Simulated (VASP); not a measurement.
# What a plain VASP input misses: band structure

Plain means here: the program's defaults. The error is the difference from a run with the tightest settings of the same material.

| Material | Functional | Tolerance | Band energies at the path's corners: error (eV) | Worst error over its tolerance |
|---|---|---|---|---|
| Zn (P6_3/mmc) | PBEsol | band energies at the path's corners within 0.1 eV | 0.45 | 4.5 |
| Re (Fm-3m) | PBE | band energies at the path's corners within 0.02 eV | 0.331 | 17 |
| W (Im-3m) | PBEsol | band energies at the path's corners within 0.1 eV | 0.25 | 2.5 |
| Pd (Fm-3m) | RPBE | band energies at the path's corners within 0.02 eV | 0.161 | 8.1 |
| La (P6_3/mmc) | r2SCAN | band energies at the path's corners within 0.1 eV | 0.06 | 0.63 |
| TiAl₃ (Pm-3m) | RPBE | band energies at the path's corners within 0.02 eV | 0.154 | 7.7 |
| Rh (Fm-3m) | LDA | band energies at the path's corners within 0.1 eV | 0.28 | 2.8 |

6 of the 7 plain inputs miss the tolerance; the largest miss is Re (Fm-3m), at 17 times it.

Run times: 7 timed runs behind this took 3.6 min to 2.2 h of wall time each (median 10 min), on 1 to 8 MPI ranks of various AMD EPYC and Intel Xeon processors. The hosts were shared, so the times are rough.
